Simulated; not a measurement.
Computed with DFT PBE, scalar-relativistic, plane waves, PAW.

Cutoff 420 eV; k points 10×10×10 on the computed 2-atom cell (Γ-centred); Gaussian smearing, width 0.10 eV; no spin polarisation.

Structure with the computed forces (eV/Å) in the last three columns:

```xyz
2
Lattice="3.8732 -0.0199 0.0155 -0.0199 3.8720 0.0114 0.0155 0.0114 3.9297" Properties=species:S:1:pos:R:3:forces:R:3 pbc="T T T" pressure_GPa=-1.70
Y     1.9266    1.7023    2.0872    0.1340    1.0760   -0.6750
In    0.0078    0.2294   -0.1089   -0.1340   -1.0760    0.6750
```

Stress tensor (GPa, compression positive):

```
-0.98  0.64 -0.63
 0.64 -2.59 -2.25
-0.63 -2.25 -1.53
```

Cost: the PBE single point behind this (2 atoms in its input) took 68 s on one thread (processor not recorded). The program was a development build.
